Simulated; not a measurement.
InHO₂ squeezed and stretched

A database entry relaxed whole under r2SCAN (Pmn2_1):

```xyz
8
Lattice="3.2949 0.0000 0.0000 0.0000 4.6025 0.0000 0.0000 0.0000 5.2949" Properties=species:S:1:pos:R:3 pbc="T T T"
In    0.0000    3.3414    0.0050
In    1.6475    1.2610    2.6525
H     0.0000    3.7118    2.5327
H     1.6475    0.8907    5.1801
O     0.0000    4.5296    1.9234
O     1.6475    0.0729    4.5709
O     0.0000    2.4018    3.3861
O     1.6475    2.2007    0.7386
```

The cell was scaled uniformly, its shape held, and the atoms relaxed at each volume with plane-wave PAW DFT (r2SCAN, 500 eV, 8×6×6 Γ-centred mesh, fermi-dirac occupations of width 0.020 eV; no spin, no spin-orbit coupling). One row is withheld.

```json
{"volume (Å³/atom)": "9.435", "energy over the lowest (meV/atom)": "17.2", "pressure (GPa)": "9.73", "gap over mesh and path (eV)": "2.981"}
{"volume (Å³/atom)": "9.636", "energy over the lowest (meV/atom)": "7.3", "pressure (GPa)": "6.10", "gap over mesh and path (eV)": "2.828"}
{"volume (Å³/atom)": "9.836", "energy over the lowest (meV/atom)": "?", "pressure (GPa)": "?", "gap over mesh and path (eV)": "?"}
{"volume (Å³/atom)": "10.037", "energy over the lowest (meV/atom)": "0.0", "pressure (GPa)": "0.02", "gap over mesh and path (eV)": "2.547"}
{"volume (Å³/atom)": "10.238", "energy over the lowest (meV/atom)": "1.6", "pressure (GPa)": "-2.49", "gap over mesh and path (eV)": "2.416"}
{"volume (Å³/atom)": "10.439", "energy over the lowest (meV/atom)": "6.1", "pressure (GPa)": "-4.68", "gap over mesh and path (eV)": "2.294"}
{"volume (Å³/atom)": "10.639", "energy over the lowest (meV/atom)": "13.2", "pressure (GPa)": "-6.60", "gap over mesh and path (eV)": "2.179"}
```

Fit the pressures of the other rows to the third-order Birch-Murnaghan form.

With f = [(V₀/V)^(2/3) − 1]/2 and P = 3B₀f(1 + 2f)^(5/2)[1 + 3(B₀′ − 4)f/2], least squares gives V₀ = 10.04 Å³ an atom, B₀ = 133 GPa and B₀′ = 5.4; the rows miss the fit by 0.02 GPa. The slope of the energies differs from these pressures by less than 0.05 GPa.

How does the gap move with volume?

A parabola in ln(V/V₀) through the other rows has the slope dE_g/d ln V = -6.7 eV at V₀, so by B₀ the gap moves by +50 meV a GPa at this fixed shape: it widens under pressure.

What does the withheld row hold?

The fit gives 2.85 GPa at 9.836 Å³; the run gave 2.87 GPa and 1.8 meV an atom. Its gap is 2.683 eV, against 2.683 eV from the parabola.

Caveats: the shape of the cell was held, so B₀ is an upper bound where the axes differ in stiffness; 0 K, fixed nuclei; the symmetry was kept, and this need not be the phase that is stable at 0 K; one mesh for all volumes; r2SCAN gaps lie as a rule under measured ones; the slope of the gap can be off by tens of per cent, more where shallow d levels or spin-orbit coupling act on the edges; pressure is positive in compression.

Time and hardware: 8 timed runs behind this (inputs of 8 atoms) took 91 s to 4.1 min of wall time each (median 2.8 min), on 2 threads of Arm Neoverse V1. Launch command: `dft run input.yaml --threads 2 --pin off --max-ram 5632MiB --backend cpu --events-out ev --progress --plain --runs-dir out`. The hosts were shared, and the program was a development build.
